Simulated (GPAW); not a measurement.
Wanted: an ASE script for a GPAW 26.7.0 run.

* Task: equation of state
* Functional: PBE
* Potentials or basis: GPAW PAW data sets (gpaw-data 1.2.1), newer versions
* Cutoff: 600 eV
* Basis: pw
* k mesh: 6 × 6 × 6
* Occupations: fermi-dirac, width 0.05 eV
* Spin: no spin polarisation
* Maxiter: 150
* Eos scales: [0.94, 0.96, 0.98, 1.0, 1.02, 1.04, 1.06]
* Data set: S v3

HgS:

```
CELL_PARAMETERS angstrom
0.00000 2.92585 2.92585
2.92585 0.00000 2.92585
2.92585 2.92585 0.00000
ATOMIC_POSITIONS crystal
Hg 0.00000 0.00000 0.00000
S 0.25000 0.25000 0.25000
```

Measurements of this composition are mostly on another form, of space group No. 152.

One way to write it, as run:

run.py

```python
from ase.eos import EquationOfState
from ase.io import Trajectory
from ase.spacegroup import crystal
from ase.units import GPa
from gpaw import GPAW, PW

# Hg 4a
# S 4c
atoms = crystal(['Hg', 'S'],
                basis=[[0.0, 0.0, 0.0],
                       [0.25, 0.25, 0.25]],
                spacegroup=216, setting=1,  # F-43m
                cellpar=[5.8517, 5.8517, 5.8517, 90.0, 90.0, 90.0],
                primitive_cell=True)

traj = Trajectory('eos.traj', 'w')
volumes, energies = [], []
for x in [0.94, 0.96, 0.98, 1.0, 1.02, 1.04, 1.06]:
    a = atoms.copy()
    a.set_cell(atoms.cell * x**(1 / 3), scale_atoms=True)
    calc = GPAW(mode=PW(600),
                xc='PBE',
                kpts={'size': (6, 6, 6), 'gamma': True},
                occupations={'name': 'fermi-dirac', 'width': 0.05},
                setups={'S': 'v3'},
                nbands=-9,
                convergence={'density': 1e-05, 'energy': 1e-05},
                maxiter=150,
                txt=f'eos-{x:.2f}.txt')
    a.calc = calc
    energies.append(a.get_potential_energy(force_consistent=True))
    volumes.append(a.get_volume())
    p = -a.get_stress()[:3].mean() / GPa
    calc.write(f'eos-{x:.2f}.gpw')
    traj.write(a)
    print(f'{x:.2f} {volumes[-1]:10.4f} A^3 {energies[-1]:14.6f} eV {p:9.3f} GPa', flush=True)

v0, e0, B = EquationOfState(volumes, energies, eos='birchmurnaghan').fit()
print(f'V0 = {v0:.4f} A^3, E0 = {e0:.6f} eV, B0 = {B / GPa:.2f} GPa')
```

Potentials or basis: GPAW PAW data sets (gpaw-data 1.2.1), newer versions, pw.

Run with:

```bash
$ OMP_NUM_THREADS=1 python run.py
```

It gave:

| Item | Value |
| --- | --- |
| Equilibrium volume | 27.12 Å³/atom (rough: see the caveat) |
| Bulk modulus | 50 GPa (rough) |

Caveat: the minimum lies near or beyond the end of the volumes run.

Run time: 32 s on 1 thread of AMD EPYC 9R45 96-Core Processor (Zen 5) (shared host), peak memory 0.23 GiB.
